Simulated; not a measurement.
## TeAs: how the energy converges with the cutoff

TeAs, P1, a = 4.134 Å, b = 4.133 Å, c = 4.173 Å, α, β, γ = 61.4°, 61.4°, 61.4°. The program: PBE, PAW, cutoff varied, Γ-centred 8×8×8 mesh on 2 atoms, Gaussian smearing 0.10 eV; no spin polarisation. Single points at one geometry with displaced atoms, the cutoff alone changed; ΔE is the energy at zero smearing over the run at 600 eV. The runs up to 350 eV lie under the cutoff recommended for these PAW datasets.

```
cutoff (eV)  ΔE (meV/atom)
        200        6149.97
        250         762.78
        300              ?
        350           3.84
        420           0.91
```

Q: Assume ΔE falls exponentially with the cutoff, fit y = ln ΔE against x, the cutoff in eV, to the other rows, and predict the missing value.

A: y = 8.724, 6.637, 1.345, -0.094. Means x = 305.0, y = 4.1530; Σ(Δx)² = 29300, ΣΔxΔy = -1231; the slope is their ratio. y = 16.97 − 0.04203 x, a factor of ten per 55 eV. At 300 eV this gives ΔE = 78.34 meV/atom. The run gave 61.08, a ratio of 1.28. Between neighbouring rows the decay runs from a factor of ten per 42 eV to one per 112 eV, so one exponential is only a rough guide. The fast fall gives way to a slow tail.

Cost: 6 runs of about 2.2 core-minutes in all, on Arm Neoverse V1 (shared hosts).